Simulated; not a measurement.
Wanted: the native input for a run.

```yaml
Task: relaxation of cell and atoms
Functional: revPBE
Potentials_or_basis: built-in PAW
Cutoff: "420 eV (not typed: the program's choice for these potentials)"
k_mesh: 10 × 10 × 10
Occupations: fermi-dirac, width 0.05 eV
Spin: collinear spin, ferromagnetic start
Starting_moments: "[0.0, 3.0, 0.0, 0.0] μB"
```

The system is FeAgO2.

```xyz
4
Lattice="1.5195 0.8773 6.1967 -1.5195 0.8773 6.1967 0.0000 -1.7546 6.1967" Properties=species:S:1:pos:R:3 pbc="T T T"
Ag    0.0000    0.0000    0.0000
Fe    0.0000    0.0000    9.2950
O     0.0000    0.0000   16.5228
O     0.0000    0.0000    2.0672
```

These files were run (other wordings do the same):

input.yaml

```yaml
crystal:
  lattice:
    - [1.51955, 0.8773126015, 6.1966666667]
    - [-1.51955, 0.8773126015, 6.1966666667]
    - [0.0, -1.7546252031, 6.1966666667]
  atoms:
    - { symbol: Ag, position: [0.0, 0.0, 0.0] }
    - { symbol: Fe, position: [0.5, 0.5, 0.5], spin: 3.0 }
    - { symbol: O, position: [0.8888, 0.8888, 0.8888] }
    - { symbol: O, position: [0.1112, 0.1112, 0.1112] }
hamiltonian:
  xc: revpbe
  pseudopotentials: { kind: paw }
magnetization:
  spin_polarized: true
kpoints:
  mp_grid: { grid: [10, 10, 10] }
scf:
  occupations: { method: fermi_dirac, width: 0.05 }
output:
  forces: true
  stress: true
  write_density: true
  write_potential: true
  elf: true
  volumetric_format: npy
relax:
  f_tol: 0.01
  max_steps: 40
  cell: { stress_tol: 0.05 }
```

Potentials or basis: built-in PAW.

The run is started by

```sh
$ dft run input.yaml --threads 2 --pin off --max-ram 5632MiB --backend cpu --events-out ev --progress --plain --runs-dir out
```

It gave:

- Relaxed volume: 13.13 Å³/atom
- Relaxed cell: a = 6.574 Å, b = 6.574 Å, c = 6.574 Å, α = 27.24°, β = 27.24°, γ = 27.24°
- Space group after relaxing (to 0.05 Å): R-3m (No. 166)
- Energy gained by relaxing: 17.4 meV/atom
- Ionic steps: 7
- Pressure after relaxing: 0.0 GPa
- Band gap on the k mesh: none (metal or under the smearing width)
- Net moment: 4.94 μB per cell
- Absolute moment: 4.94 μB per cell
- Site moments: Ag +0.05; Fe +3.82; O +0.33 μB

Caveat: the plane-wave basis is chosen anew once the cell has moved, so the energies of steps on either side of that aren't comparable; the pressure holds a Pulay correction of +0.5 GPa for the finite cutoff; a cell with one magnetic atom can't hold antiferromagnetic order, which such compounds often take; semilocal functionals often make such compounds metallic where correlation or magnetic order opens a gap, which also shifts bond lengths; the PAW data sets come from PBE, with cores solved anew for the run's functional, which leaves a small shift of forces and pressure.

Wall time 25 s on 2 threads of AMD EPYC 9R45 96-Core Processor (Zen 5), on a shared host, peak memory 0.63 GiB.
